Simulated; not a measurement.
CsCdCl3, 5 atoms in the cell. It takes space group Pm-3m (No. 221, cubic). The conventional cell has a = 5.200 Å, b = 5.200 Å, c = 5.200 Å, α = 90.00°, β = 90.00°, γ = 90.00°. Cs (site symmetry m-3m) has 12 Cl at 3.68 Å as nearest neighbours. Cd (site symmetry m-3m) has 6 Cl at 2.60 Å as nearest neighbours. Cl (site symmetry 4/mmm) has 2 Cd at 2.60 Å as nearest neighbours. 

* Program: an electronic-structure code
* Task: projected density of states
* Functional: LDA
* Potentials or basis: built-in PAW
* Cutoff: 420 eV (not typed: the program's choice for these potentials)
* k mesh: 5 × 5 × 5
* Occupations: fermi-dirac, width 0.05 eV
* Spin: no spin polarisation

Potentials or basis: built-in PAW.

Command:

```console
$ dft run input.yaml --threads 2 --pin off --max-ram 5632MiB --backend cpu --events-out ev --progress --plain --runs-dir out
```

Hardware: 2 threads of Intel(R) Xeon(R) Platinum 8259CL CPU @ 2.50GHz (Skylake/Cascade Lake) (shared host).

How long does it take, and how much memory?

Run time: 3.9 s on 2 threads of Intel(R) Xeon(R) Platinum 8259CL CPU @ 2.50GHz (Skylake/Cascade Lake), with other jobs on the host, peak memory 0.46 GiB. Counts: scf iterations 7, plane waves 2777, k points 10, bands 37.
